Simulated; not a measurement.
# CaMn2P2 (P-3m1): settings compared, part 2 of 2

Earlier steps stand in the parts before.

### 5 Relaxation of cell and atoms, BLYP, collinear spin, ferromagnetic start

The input, input.yaml:

```yaml
crystal:
  lattice:
    - [3.7945547274, 0.0, 0.0]
    - [-1.8972773637, 3.28618079, 0.0]
    - [0.0, 0.0, 6.781744]
  atoms:
    - { symbol: Mn, position: [0.6666666667, 0.3333333333, 0.38335], spin: 4.0 }
    - { symbol: Mn, position: [0.3333333333, 0.6666666667, 0.61665], spin: 4.0 }
    - { symbol: Ca, position: [0.0, 0.0, 0.0] }
    - { symbol: P, position: [0.3333333333, 0.6666666667, 0.281995] }
    - { symbol: P, position: [0.6666666667, 0.3333333333, 0.718005] }
hamiltonian:
  xc: blyp
  pseudopotentials: { kind: paw }
magnetization:
  spin_polarized: true
kpoints:
  mp_grid: { grid: [8, 8, 4] }
scf:
  occupations: { method: fermi_dirac, width: 0.05 }
output:
  forces: true
  stress: true
relax:
  f_tol: 0.01
  max_steps: 40
  cell: { stress_tol: 0.05 }
```

Potentials or basis: built-in PAW.

Launch:

```sh
$ dft run input.yaml --threads 2 --pin off --max-ram 5632MiB --backend cpu --events-out ev --progress --plain --runs-dir out
```

Log:

```text
Warning: RAYON_NUM_THREADS=2 ignored (pool sized by the plan → 2); use --threads N
Engine: dft, x86_64-unknown-linux-gnu
Pseudopotentials: kind: paw
Pseudopotential: Mn, paw, valence charge 15, recommended cutoff 420 eV (normal), Mn.paw
Pseudopotential: Ca, paw, valence charge 10, recommended cutoff 420 eV (normal), Ca.paw
Pseudopotential: P, paw, valence charge 5, recommended cutoff 420 eV (normal), P.paw
Functional definition: BLYP
  parameter beta = 0.0042
  parameter a = 0.04918
  parameter b = 0.132
  parameter c = 0.2533
  parameter d = 0.349
  exchange = b88_x(beta = beta)
  correlation = lyp_c(a = a, b = b, c = c, d = d)
Crystal: 5 atoms, lattice volume = 84.566 Å³
Basis set: ecut = 420 eV, 1643 PW (Γ), exchange–correlation on 54×54×96 points (8 copies of the dense FFT grid, shifted against one another)
Bands: 35, of which v1, the nominal top of the filled ones, is band 25 counted from 1 (24 counted from 0)
Symmetry: 12 space group operations
Space group: P-3m1 (ITA 164), of the structure as read, at distance tolerance 4.4e-5 Å
[... 157 lines left out ...]
  E_ewald      = -4026.717757
  E_core_change = 0.075354  (= ΣΔE_core)
  E_smearing   = -0.028265  (= −TS)
  E_closure    = 0.000000  (closes the sum)
  Σ components = -11157.885133   (vs F -11157.885133, Δ=0.00e0)
--- Forces (eV/Å), atoms counted from 1 ---
  atom   1  Mn     0.00000000    -0.00000000     0.00015087
  atom   2  Mn     0.00000000     0.00000000    -0.00015087
  atom   3  Ca     0.00000000    -0.00000000     0.00000000
  atom   4  P     -0.00000000     0.00000000     0.00004655
  atom   5  P      0.00000000    -0.00000000    -0.00004655
  max |Σ_I F_I| component: 6.94e-18 eV/Å
--- Stress (GPa, compression-positive) ---
       -0.001642      -0.000000       0.000000
        0.000000      -0.001642       0.000000
        0.000000       0.000000       0.001035
  P = ⅓ Tr σ = -0.0007 GPa (-0.007 kbar)
--- Relaxed structure (5 steps of the walk, 5 accepted, 2 SCFs on fresh bases) ---
  F+E_penalty+E_count = -11157.88513260 eV   max|allowed force component| = 1.509e-4 eV/Å   (the final SCF, on the basis selected at the relaxed cell)
  cell:  # Å, volume = 88.8160 Å³
    - [3.867940636898548, 1.5539612850325296e-33, 1.4655419762167487e-17]
    - [-1.933970318449274, 3.349734851884304, -7.327709881083743e-18]
    - [2.619261341035922e-17, 3.7195808409032325e-33, 6.854900984701482]
  atoms:
    - { symbol: Mn, position: [0.6666666666666666, 0.3333333333333333, 0.3830832478504797] }
    - { symbol: Mn, position: [0.3333333333333333, 0.6666666666666666, 0.6169167521495204] }
    - { symbol: Ca, position: [-2.5463711994170124e-35, -7.350286831277696e-35, 3.069517473930258e-19] }
    - { symbol: P, position: [0.3333333333333333, 0.6666666666666666, 0.2811645734571206] }
    - { symbol: P, position: [0.6666666666666666, 0.3333333333333333, 0.7188354265428795] }
```

It took 97 s on 2 threads of Intel Xeon at 2.50GHz (Skylake/Cascade Lake), shared host; peak memory 0.54 GiB.

What came out:

```
Free energy                            : -11157.8851 eV
Relaxed volume                         : 17.76 Å³/atom
Relaxed cell                           : a = 3.868 Å, b = 3.868 Å, c = 6.855 Å, α = 90.00°, β = 90.00°, γ = 120.00°
Space group after relaxing (to 0.05 Å) : P-3m1 (No. 164)
Energy gained by relaxing              : 10.9 meV/atom
Ionic steps                            : 7
Pressure after relaxing                : 0.0 GPa
Net moment                             : 4.27 μB per cell
Absolute moment                        : 4.79 μB per cell
Site moments                           : Mn +2.04; Ca +0.01; P -0.08 μB
```

Step by step:
```csv
step,energy change (eV),largest force (eV/Å),volume (Å³)
1,0.0000,0.1879,84.57
2,-0.0358,0.3261,87.89
3,-0.0531,0.0649,88.63
4,-0.0536,0.0067,88.79
5,-0.0545,0.0067,88.79
6,-0.0545,0.0002,88.82
7,-0.0546,0.0002,88.82
```

Final structure:
```yaml
crystal:
  lattice:
    - [3.86794, 0.00000, 0.00000]
    - [-1.93397, 3.34973, 0.00000]
    - [0.00000, 0.00000, 6.85490]
  atoms:
    - { symbol: Mn, position: [0.66667, 0.33333, 0.38308] }
    - { symbol: Mn, position: [0.33333, 0.66667, 0.61692] }
    - { symbol: Ca, position: [0.00000, 0.00000, 0.00000] }
    - { symbol: P, position: [0.33333, 0.66667, 0.28116] }
    - { symbol: P, position: [0.66667, 0.33333, 0.71884] }
```

Caveat: the plane-wave basis is chosen anew once the cell has moved, so the energies of steps on either side of that aren't comparable; only a ferromagnetic start was run, and an antiferromagnetic order may lie lower in energy; the PAW data sets come from PBE, with cores solved anew for the run's functional, which leaves a small shift of forces and pressure.

### 6 Single point, PBE, collinear spin, ferromagnetic start

Edit input.yaml of step 5 so:

```diff
@@ -12,3 +12,3 @@
 hamiltonian:
-  xc: blyp
+  xc: pbe
   pseudopotentials: { kind: paw }
@@ -19,3 +19,3 @@
 scf:
-  occupations: { method: fermi_dirac, width: 0.05 }
+  occupations: { method: gaussian, width: 0.012 }
 output:
@@ -23,5 +23,2 @@
   stress: true
-relax:
-  f_tol: 0.01
-  max_steps: 40
-  cell: { stress_tol: 0.05 }
+  eigenvalues: true
```

Potentials or basis: built-in PAW.

Launch:

```sh
$ dft run input.yaml --threads 2 --pin off --max-ram 5632MiB --backend cpu --events-out ev --progress --plain --runs-dir out
```

Log:

```text
Warning: RAYON_NUM_THREADS=2 ignored (pool sized by the plan → 2); use --threads N
Engine: dft, x86_64-unknown-linux-gnu
Pseudopotentials: kind: paw
Pseudopotential: Mn, paw, valence charge 15, recommended cutoff 420 eV (normal), Mn.paw
Pseudopotential: Ca, paw, valence charge 10, recommended cutoff 420 eV (normal), Ca.paw
Pseudopotential: P, paw, valence charge 5, recommended cutoff 420 eV (normal), P.paw
Functional definition: PBE
  parameter kappa = 0.804
  parameter beta = 0.06672455060314922
  exchange = pbe_x(kappa = kappa, mu = beta*pi^2/3)
  correlation = pbe_c(beta = beta)
Crystal: 5 atoms, lattice volume = 84.566 Å³
Basis set: ecut = 420 eV, 1643 PW (Γ), exchange–correlation on 54×54×96 points (8 copies of the dense FFT grid, shifted against one another)
Bands: 35, of which v1, the nominal top of the filled ones, is band 25 counted from 1 (24 counted from 0)
Symmetry: 12 space group operations
Space group: P-3m1 (ITA 164), of the structure as read, at distance tolerance 4.4e-5 Å
Magnetic group: BNS 164.85 (UNI 1315), of the structure as read, at distance tolerance 4.4e-5 Å
k-points: 35 of 256
[... 50 lines left out ...]
  E_vpaw       = -677.930408  (= ΣTr[D̂ρ^β])
  E_aug_tail   = -0.000020  (compensation charges beyond the density's cutoff)
  E_ewald      = -4084.035975
  E_smearing   = -0.000322  (= −TS)
  E_closure    = -0.000000  (closes the sum)
  Σ components = -11129.381724   (vs F -11129.381724, Δ=0.00e0)
--- Forces (eV/Å), atoms counted from 1 ---
  atom   1  Mn     0.00000000     0.00000000     0.05237334
  atom   2  Mn    -0.00000000    -0.00000000    -0.05237334
  atom   3  Ca     0.00000000     0.00000000     0.00000000
  atom   4  P      0.00000000     0.00000000     0.01847495
  atom   5  P      0.00000000     0.00000000    -0.01847495
  max |Σ_I F_I| component: 3.47e-18 eV/Å
--- Stress (GPa, compression-positive) ---
       -0.455461      -0.000000      -0.000000
       -0.000000      -0.455461       0.000000
       -0.000000       0.000000      -0.627537
  P = ⅓ Tr σ = -0.5128 GPa (-5.128 kbar)
--- Band table (eV; the first three rows and the last of 70) ---
  k-point 0 ↑: bands = ["-69.0243", "-68.9977", "-37.8788", "-37.8788", "-37.8105", "-37.8105", "-37.6756", "-37.6061", "-29.3892", "-10.4878", "-10.3846", "-10.3846", "-0.9874", "0.3615", "5.8428", "7.0284", "7.0284", "7.1136", "7.3521", "7.3521", "9.1309", "9.1309", "9.8103", "10.3062", "10.3062", "12.4651", "12.4651", "13.0854", "13.4664", "13.8168", "13.8168", "14.7101", "14.7101", "14.8872", "15.4968"]
  k-point 1 ↑: bands = ["-69.0243", "-68.9977", "-37.8788", "-37.8788", "-37.8105", "-37.8105", "-37.6756", "-37.6061", "-29.3892", "-10.4885", "-10.3846", "-10.3846", "-0.8734", "0.1897", "5.9484", "6.9897", "6.9897", "7.1899", "7.3906", "7.3906", "9.1758", "9.1758", "9.8067", "10.2638", "10.2638", "12.0726", "12.5146", "12.5146", "13.4823", "13.4823", "14.3900", "14.8437", "14.8437", "15.3987", "15.6044"]
  k-point 2 ↑: bands = ["-69.0243", "-68.9977", "-37.8788", "-37.8788", "-37.8105", "-37.8105", "-37.6756", "-37.6062", "-29.3892", "-10.4892", "-10.3846", "-10.3846", "-0.7110", "-0.0283", "6.0473", "6.9574", "6.9574", "7.2805", "7.4229", "7.4229", "9.2232", "9.2232", "9.8082", "10.2200", "10.2200", "11.5667", "12.5877", "12.5877", "13.2123", "13.2123", "14.7633", "14.8795", "14.8795", "15.2615", "16.3861"]
  k-point 34 ↓: bands = ["-66.8594", "-66.8554", "-35.7586", "-35.7532", "-35.6937", "-35.6229", "-35.6127", "-35.5923", "-29.3728", "-10.5331", "-10.4815", "-10.4486", "0.6006", "0.7865", "6.2934", "6.3890", "7.2808", "7.3061", "8.2845", "8.2853", "9.7977", "10.3019", "10.5909", "10.7518", "11.4123", "11.9534", "12.0652", "12.6343", "12.9324", "13.6012", "14.7036", "15.2009", "16.0869", "16.6189", "17.3517"]
```

It took 18 s on 2 threads of Intel Xeon at 2.50GHz (Skylake/Cascade Lake), shared host; peak memory 0.52 GiB.

What came out:

```
Free energy            : -11129.3817 eV
Pressure               : -0.5 GPa
Largest force          : 0.052 eV/Å
Band gap on the k mesh : none (metal or under the smearing width)
Net moment             : 3.89 μB per cell
Absolute moment        : 4.41 μB per cell
Site moments           : Mn +1.87; Ca -0.00; P -0.08 μB
```

Forces in eV/Å, atoms in the order of the input:
```
Mn   0.000  0.000  0.052
Mn   0.000  0.000 -0.052
Ca   0.000  0.000  0.000
P    0.000  0.000  0.018
P    0.000  0.000 -0.018
```

Caveat: only a ferromagnetic start was run, and an antiferromagnetic order may lie lower in energy.

### 7 The runs side by side

```csv
task,level,cell,smearing,pressure (GPa),moment (μB),relaxed volume (Å³/atom),largest force (eV/Å)
relaxation of cell and atoms,PBE,relaxed,fermi-dirac 0.05 eV,0.0,3.84,16.83,0.01
relaxation of cell and atoms,RPBE+D4,relaxed,fermi-dirac 0.05 eV,0.0,3.78,16.31,-
relaxation of cell and atoms,PBEsol,relaxed,fermi-dirac 0.05 eV,0.0,3.41,16.10,-
relaxation of cell and atoms,BLYP,relaxed,fermi-dirac 0.05 eV,0.0,4.27,17.76,-
single point,PBE,as given,gaussian 0.012 eV,-0.5,3.89,-,0.05
```

Alike in all rows: potentials or basis built-in PAW; spin collinear, ferromagnetic start; k mesh 8 × 8 × 4; cutoff (eV) 420.

Caveats: only a ferromagnetic start was run, and an antiferromagnetic order may lie lower in energy; the plane-wave basis is chosen anew once the cell has moved, so the energies of steps on either side of that aren't comparable (some runs); the PAW data sets come from PBE, with cores solved anew for the run's functional, which leaves a small shift of forces and pressure (some runs).

Absolute energies hang on the potentials; compare differences alone.

### 8 Comparison with measurements

Step 6. Against the measured gap of CaMn2P2, 0.088 eV (from transport; “First-order transitions at the Neel temperatures of trigonal SrMn2P2 and CaMn2P2 single crystals containing corrugated-honeycomb Mn sublattices”, 2021, arxiv:2105.02394), the calculated 0.00 eV is off by -0.09 eV. The value is that of PBE on a finite k mesh, which can miss the band edges, without temperature or zero-point motion. Semilocal functionals fall short of measured gaps as a rule. The run's magnetic order (collinear spin, ferromagnetic start) needn't be the measured crystal's. The cell is a database's relaxed one, not the measured one, which moves gaps too.
